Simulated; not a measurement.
The system is GaAs.

```
As Ga
1.0
     2.67506    0.00000    0.00000
     0.00000    5.26948    0.00000
     0.00000    0.00000    2.82210
As Ga
1 1
Cartesian
  0.0000 0.0000 0.0017
  0.0000 2.6347 1.8326
```

Measurements of this composition are mostly on another form, of space group No. 216.

* Program: an electronic-structure code
* Task: relaxation of cell and atoms
* Functional: PBE0
* Potentials or basis: built-in PAW
* Cutoff: 420 eV (not typed: the program's choice for these potentials)
* k mesh: 5 × 3 × 5
* Occupations: fermi-dirac, width 0.05 eV
* Spin: no spin polarisation

At the start: volume 19.89 Å³/atom.

Q: Where does the relaxation end?

A: It ends after 6 steps and the volume is 19.06 Å³/atom (-4.2 %); space group Pmm2 (No. 25, to 0.05 Å).

The path:
```csv
step,energy change (eV),largest force (eV/Å),volume (Å³)
1,0.0000,0.0986,39.78
2,-0.1897,0.0232,38.39
3,-0.1929,0.0102,37.47
4,-0.2007,0.0074,38.25
5,-0.2009,0.0003,38.13
6,-0.2001,0.0003,38.13
```

Final structure:
```
As Ga
1.0
     2.52605    0.00000    0.00000
     0.00000    5.09309    0.00000
     0.00000    0.00000    2.96375
As Ga
1 1
Direct
  0.00000 0.00000 0.99164
  0.00000 0.50000 0.65836
```

Caveat: the k mesh is coarse (spacing up to 0.47 Å⁻¹), so the values aren't converged, least of all with exact exchange; the plane-wave basis is chosen anew once the cell has moved, so the energies of steps on either side of that aren't comparable; the PAW data sets come from PBE, with cores solved anew for the run's functional, which leaves a small shift of forces and pressure.

Run time: the PBE0 cell relaxation behind this (2 atoms in its input) took 52 s (wall time) on one NVIDIA H100 GPU, with 2 threads of AMD EPYC 7R13 (Zen 3). The host was shared, and the program was a development build.
